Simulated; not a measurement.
MgMn2O4, 7 atoms in the cell. The typed cell holds 7 atoms: a = 3.044 Å, b = 5.342 Å, c = 5.685 Å, α = 98.02°, β = 100.56°, γ = 91.69°. The cell comes from a database or a generator and needn't be the stable form of this composition. The cell isn't the ideal one: atoms moved at random, drawn with an rms of 0.05 Å.

| Quantity | Value |
| --- | --- |
| Program | unnamed code |
| Task | single point |
| Functional | PBE |
| Potentials or basis | built-in PAW |
| Cutoff | 420 eV (not typed: the program's choice for these potentials) |
| k mesh | 9 × 5 × 5 |
| Occupations | fermi-dirac, width 0.05 eV |
| Spin | collinear spin, ferromagnetic start |
| Starting moments | [4.0, 4.0, 0.0, 0.0, 0.0, 0.0, 0.0] μB |

Potentials or basis: built-in PAW.

Launch:

```sh
$ dft run input.yaml --threads 4 --pin off --max-ram 10240MiB --backend cpu --events-out ev --progress --plain --runs-dir out
```

Hardware: 4 threads of AMD EPYC 7R43 64-Core Processor (Zen 3), on a shared host.

Q: How long does it take, and how much memory?

A: Wall time 86 s on 4 threads of AMD EPYC 7R43 64-Core Processor (Zen 3), with other jobs on the host, peak memory 1.1 GiB. Counts: scf iterations 24, plane waves 1745, k points 113, bands 44.
